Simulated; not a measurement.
The cell is COD entry 9008744, as deposited and not checked against the literature; nothing was relaxed.

ThS: DFT, PBE, PAW with the program's default frozen-core files, scalar-relativistic.

Command: `dft run input.yaml --threads 1 --pin off --max-ram 2048MiB --backend cpu --events-out ev --progress --plain --runs-dir out` The run took 9.4 s on 1 thread of AMD EPYC 9R45 96-Core Processor (Zen 5), on a shared host, peak memory 0.46 GiB.

```yaml
crystal:
  lattice:
    - [0.0, 2.841, 2.841]
    - [2.841, 0.0, 2.841]
    - [2.841, 2.841, 0.0]
  atoms:
    - { symbol: Th, position: [0.0, 0.0, 0.0] }
    - { symbol: S, position: [0.5, 0.5, 0.5] }
kpoints:
  mp_grid: { grid: [7, 7, 7] }
  band_path:
    path:
      - [0.0, 0.0, 0.0]
      - [0.5, 0.0, 0.5]
      - [0.625, 0.25, 0.625]
      - [0.375, 0.375, 0.75]
      - [0.0, 0.0, 0.0]
      - [0.5, 0.5, 0.5]
      - [0.5, 0.25, 0.75]
      - [0.5, 0.0, 0.5]
    npoints: 14
scf:
  occupations: { method: fermi_dirac, width: 0.03 }
hamiltonian:
  xc: pbe
  pseudopotentials: { kind: paw }
output:
  forces: true
  stress: true
  eigenvalues: true
  efg: { contact_densities: true }
  populations: true
  bader: true
  dos: { projected: true, de: 0.2, e_range: [-14, 8] }
  write_density: true
  write_potential: true
  elf: true
  volumetric_format: npy
```

Output:

```
Th: projections on atomic orbitals take those of the free atom [Xe 4f14 5d10] 5f0 6s2 6p6 6d2 7s2, of charge +0.00 (hamiltonian.pseudopotentials.projection_atoms); the dataset's partial waves leave at most 9.8e-5 of an orbital's norm unspanned inside its sphere
Th: output.efg is read without spin–orbit coupling, which moves field gradients at and beside such atoms by some per cent and up to a factor of two; PAW files take it under magnetization.noncollinear and magnetization.spin_orbit
Engine: dft
Pseudopotentials: kind: paw
Pseudopotential: Th, paw, valence charge 12, recommended cutoff 420 eV (normal)
Pseudopotential: S, paw, valence charge 6, recommended cutoff 420 eV (normal)
Functional definition: PBE
  parameter kappa = 0.804
  parameter beta = 0.06672455060314922
  exchange = pbe_x(kappa = kappa, mu = beta*pi^2/3)
  correlation = pbe_c(beta = beta)
Crystal: 2 atoms, lattice volume = 45.861 Å³
Basis set: ecut = 420 eV, 893 PW (Γ), exchange–correlation on 54×54×54 points (8 copies of the dense FFT grid, shifted against one another)
Bands: 13, of which v1, the nominal top of the filled ones, is band 9 counted from 1 (8 counted from 0)
Symmetry: 48 space group operations
Space group: Fm-3m (ITA 225), of the structure as read, at distance tolerance 3.6e-5 Å
k-points: 20 of 343
Non-local potential: Th, projectors of the file, l = 0: 3, l = 1: 2, l = 2: 2, l = 3: 3
Non-local potential: S, projectors of the file, l = 0: 2, l = 1: 2, l = 2: 2
PAW form: soft (Blöchl's): semilocal exchange-correlation on the pseudo side does not see the compensation charge
PAW one-centre angular grid: Th, 590 points (default); XC on 64 Gauss nodes
PAW one-centre angular grid: S, 110 points (default); XC on 64 Gauss nodes
Initial density: superposition of atomic densities (neutral atoms: chi_scale 0, normalization atom), corrected by the library's trained network
Initial wavefunctions: pseudopotential atomic-orbital guess
Functional: x = pbe(κ = 0.804, μ = 0.2195149727645171), c = pbe(β = 0.06672455060314922)
SCF iter   1: F=—  HF=-14139.458563 eV  |F-HF|=—  |Δ(HF+E_count)|=         —  Δρ=2.88e-3  dr2=2.69e-3  ethr=1.77e-3  ⟨swp⟩=5.2  Hψ=1355  notcnv=0
preconditioner: auto → none  [insulator: Δε(μ)=0.249 eV  Ē_g=11.958 eV  σ=0.030 eV  W_gap=0.64  n_scr=14 (ndim 8)  ℏωp=21.9 eV  f_vac=0.000  D(μ)=1.85/eV (n_scr^D=14)  ε∞_Penn≈4.4]
SCF iter   2: F=—  HF=-14139.457411 eV  |F-HF|=—  |Δ(HF+E_count)|=   1.15e-3  Δρ=1.25e-3  dr2=4.52e-4  ethr=1.49e-5  ⟨swp⟩=2.0  Hψ=681  notcnv=0
SCF iter   3: F=—  HF=-14139.457551 eV  |F-HF|=—  |Δ(HF+E_count)|=   1.40e-4  Δρ=7.05e-4  dr2=7.98e-5  ethr=2.51e-6  ⟨swp⟩=2.0  Hψ=418  notcnv=0
SCF iter   4: F=—  HF=-14139.457715 eV  |F-HF|=—  |Δ(HF+E_count)|=   1.64e-4  Δρ=2.94e-4  dr2=1.36e-5  ethr=4.44e-7  ⟨swp⟩=2.1  Hψ=341  notcnv=0
SCF iter   5: F=—  HF=-14139.457739 eV  |F-HF|=—  |Δ(HF+E_count)|=   2.41e-5  Δρ=8.03e-5  dr2=9.52e-7  ethr=7.54e-8  ⟨swp⟩=2.9  Hψ=451  notcnv=0
SCF iter   6: F=—  HF=-14139.457740 eV  |F-HF|=—  |Δ(HF+E_count)|=   9.31e-7  Δρ=4.05e-5  dr2=2.47e-7  ethr=5.29e-9  ⟨swp⟩=2.5  Hψ=397  notcnv=0
SCF iter   7: F=-14139.457740 eV  HF=-14139.457740 eV  |F-HF|=2.67e-9  |Δ(HF+E_count)|=   1.02e-8  Δρ=1.24e-5  dr2=2.08e-8  ethr=5.56e-10  ⟨swp⟩=8.2  Hψ=1530  notcnv=0
SCF 1 converged in 7 iterations: F = -14139.457740 eV  dr2 = 2.08e-8
  greatest PAW one-centre occupation: 0.977 electrons in one spin orbital (limit 2), on the Th atom at site 0 (counted from 0), in its partial waves of l = 0
NSCF: frozen V_eff on 99 k-points
SCF converged after 7 iterations
Free energy (F): -14139.457740 eV
Harris-Foulkes:  -14139.457740 eV  (|F-HF|=2.67e-9)
Internal energy: -14139.452836 eV  (E = F + TS)
E sigma→0 (E₀):  -14139.455288 eV
Entropy (-TS):   -0.004905 eV (-2.452 meV/atom)
Fermi energy:    15.239421 eV
--- Per-component energies (eV) ---
  E_band       = 23.904935
  E_kinetic    = 337.699683
  E_local      = -384.073850  (includes V_loc(G=0)·N_el)
  E_nonlocal   = 188.201279
  E_hartree    = 101.207002
  E_xc         = -487.837915
  E_vxc        = -267.717959  (∫ρ·V_xc dr)
  E_paw        = -12650.079835  (= ΣΔE_a)
  E_vpaw       = -52.618060  (= ΣTr[D̂ρ^β])
  E_aug_tail   = 0.000002  (compensation charges beyond the density's cutoff)
  E_ewald      = -1244.569201
  E_smearing   = -0.004905  (= −TS)
  E_closure    = 0.000000  (closes the sum)
  Σ components = -14139.457740   (vs F -14139.457740, Δ=0.00e0)
--- Forces (eV/Å), atoms counted from 1 ---
  atom   1  Th     0.00000000     0.00000000     0.00000000
  atom   2  S      0.00000000    -0.00000000    -0.00000000
  max |Σ_I F_I| component: 7.89e-30 eV/Å
--- Stress (GPa, compression-positive) ---
        2.052479      -0.000000      -0.000000
       -0.000000       2.052479       0.000000
       -0.000000       0.000000       2.052479
  P = ⅓ Tr σ = 2.0525 GPa (20.525 kbar)
--- PAW observables at the nuclei: V_zz in 10²¹ V/m², potentials from the cell's mean, atoms counted from 1 ---
  atom   1  Th V_zz =    +0.000000   η = 0.0000   by run symmetry: forbidden
            electrostatic potential = -20420.432302 V   contact ρ = 31074529.477879 e/Å³
  atom   2  S  V_zz =    +0.000000   η = 0.0000   by run symmetry: forbidden
            electrostatic potential = -1642.661709 V   contact ρ = 19765.023464 e/Å³
--- Band table (eV; the first three rows and the last of 20) ---
  k-point 0: bands = ["-24.7175", "-2.4405", "-2.4405", "-2.4405", "0.2262", "10.9910", "10.9910", "10.9910", "14.6149", "14.6149", "14.6149", "15.8399", "15.8399"]
  k-point 1: bands = ["-24.7054", "-2.9142", "-2.4570", "-2.4570", "0.7851", "10.2673", "10.5917", "10.5917", "14.3965", "14.9005", "14.9005", "16.3246", "16.3246"]
  k-point 2: bands = ["-24.6782", "-3.6514", "-2.4936", "-2.4936", "1.7345", "9.0491", "9.9117", "9.9117", "14.6245", "15.5868", "15.5868", "16.9204", "16.9204"]
  k-point 19: bands = ["-24.6341", "-3.4109", "-3.2287", "-2.8795", "1.3489", "9.3658", "10.6710", "11.0381", "14.3824", "15.2561", "16.7373", "16.8464", "17.0357"]
--- Löwdin populations: 2 sites ---
  site symbol       q [e]
     0     Th     12.0051
     1      S      5.8886
  spilling = 0.005904 (of n_electrons = 18.000000)
--- Bader charges: 2 sites ---
  site symbol  charge [e]  shift [e]
     0     Th      1.6367     0.0000
     1      S     -1.6367     0.0000
  estimated error of the sums over rays = 2.4e-4 e
```

populations.tsv:

```
# site	symbol	l	j	q
# orbitals = lowdin
# n_electrons = 18.000000
# spilling = 0.005904
# projection_atom_Th: [Xe 4f14 5d10] 5f0 6s2 6p6 6d2 7s2
0	Th	0_6S	-	1.944588
0	Th	0_7S	-	0.433314
0	Th	1_6P	-	5.957376
0	Th	2_6D	-	2.945212
0	Th	3_5F	-	0.724642
1	S	0_3S	-	1.531789
1	S	1_3P	-	4.356813
```

bader_charges.tsv:

```
# site	symbol	x_ang	y_ang	z_ang	partial_charge_e	electrons	volume_ang3	relative_density_drop	shared_charge_e	partial_wave_shift_e
# quadrature_error_electrons = 2.4e-4
0	Th	0.0000	0.0000	0.0000	1.63672	88.36328	22.96	-	1.63672	0.00000
1	S	2.8410	2.8410	2.8410	-1.63672	17.63672	22.90	-	-1.63672	0.00000
```
